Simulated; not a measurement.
Relaxed structure of CO on the (100) surface of ZrN, one molecule per 41.6 Å² (the molecule's atoms stand last):

```
CELL_PARAMETERS angstrom
6.44759 0.00000 0.00000
0.00000 6.44759 0.00000
0.00000 0.00000 22.55914
ATOMIC_POSITIONS crystal
Zr 0.25000 0.25000 0.35462
Zr 0.25000 0.75000 0.35462
Zr 0.75000 0.25000 0.35462
Zr 0.75000 0.75000 0.35462
N 0.50000 0.50000 0.35462
N 0.50000 0.00000 0.35462
N 0.00000 0.50000 0.35462
N 0.00000 0.00000 0.35462
Zr 0.49864 0.49863 0.45444
Zr 0.49864 0.00139 0.45444
Zr 0.00139 0.49863 0.45444
Zr 0.00139 0.00139 0.45444
N 0.75002 0.75001 0.45187
N 0.75001 0.25000 0.45294
N 0.25001 0.75001 0.45294
N 0.25001 0.25001 0.44946
Zr 0.75008 0.75004 0.54950
Zr 0.75000 0.25003 0.54978
Zr 0.25008 0.75000 0.54978
Zr 0.25008 0.25002 0.55421
N 0.99707 0.99706 0.55745
N 0.99708 0.50296 0.55745
N 0.50302 0.99701 0.55745
N 0.50302 0.50301 0.55745
C 0.24993 0.25019 0.65575
O 0.25013 0.25023 0.70690
```

The calculation used DFT PBE+D3(BJ), scalar-relativistic, plane waves, PAW. Plane waves to 420 eV, a k mesh through Γ of 3×3×1 on the computed 26-atom cell and Gaussian smearing (0.10 eV); no spin polarisation. The cell repeats along c with a dipole correction in the vacuum.

The slab and the molecular layer are also computed alone at these places.

Task: How does the adsorption energy per molecule split into interaction and deformation?

Result: E_ads = -0.992 eV: interaction of the rigid parts -1.163 eV, deformation of the slab +0.153 eV, deformation of the molecule with its lateral interactions +0.018 eV.

Task: How much charge moves across the plane at z = 13.68 Å, midway between slab and molecule?

Result: About 0.12 electrons a cell move up to the molecule; half the integral of |Δρ| is 0.42 e.

Task: How does the density difference (whole less rigid parts, positive where electrons gather), summed over the plane, run along c?

Result:
```csv
z (Å),Δρ (e/Å)
6.06,-0.012
6.20,-0.013
6.49,-0.011
6.63,-0.008
6.77,-0.003
6.91,0.004
7.19,0.023
7.33,0.031
7.47,0.029
7.61,0.013
7.90,-0.018
8.04,-0.009
8.18,0.006
8.32,0.015
8.60,0.009
8.74,0.001
8.88,-0.003
9.02,-0.004
9.31,-0.001
9.45,0.001
9.59,0.002
9.73,-0.001
10.01,-0.019
10.15,-0.010
10.29,0.014
10.57,0.018
10.72,-0.002
10.86,-0.021
11.00,-0.034
11.28,-0.034
11.42,-0.021
11.56,0.002
11.70,0.035
11.98,0.064
12.13,0.019
12.27,-0.056
12.41,-0.110
12.69,-0.056
12.83,-0.058
12.97,-0.117
13.11,-0.165
13.39,-0.098
13.54,-0.021
13.68,0.052
13.82,0.108
14.10,0.140
14.24,0.108
14.38,0.060
14.66,0.049
14.80,0.073
14.95,0.058
15.09,0.014
15.37,-0.049
15.51,-0.064
15.65,-0.057
15.79,-0.009
16.07,0.068
16.21,0.042
16.36,0.024
16.50,0.018
16.78,0.010
16.92,0.006
17.06,0.004
17.20,0.002
17.48,0.001
17.62,0.000
17.77,0.000
17.91,0.000
18.19,0.000
18.33,0.000
```

Wall-clock times, where recorded: PBE+D3(BJ) cell relaxation (2 atoms), 3.6 s on 4 threads; PBE+D3(BJ) single point (3 runs, 2 to 26 atoms), 3.9 to 39 s each on 4 threads; PBE+D3(BJ) relaxation (4 runs, 2 to 26 atoms), 44 s to 17 min each on 1 to 4 threads. They ran on various Arm Neoverse and Intel Xeon processors (where recorded). Launch command of the longest: `dft run input.yaml --threads 4 --pin off --max-ram 10240MiB --backend cpu --events-out ev --progress --plain --runs-dir out`. The times give a sense of scale, and aren't a controlled comparison. Some hosts were shared with other jobs. The program was a development build.
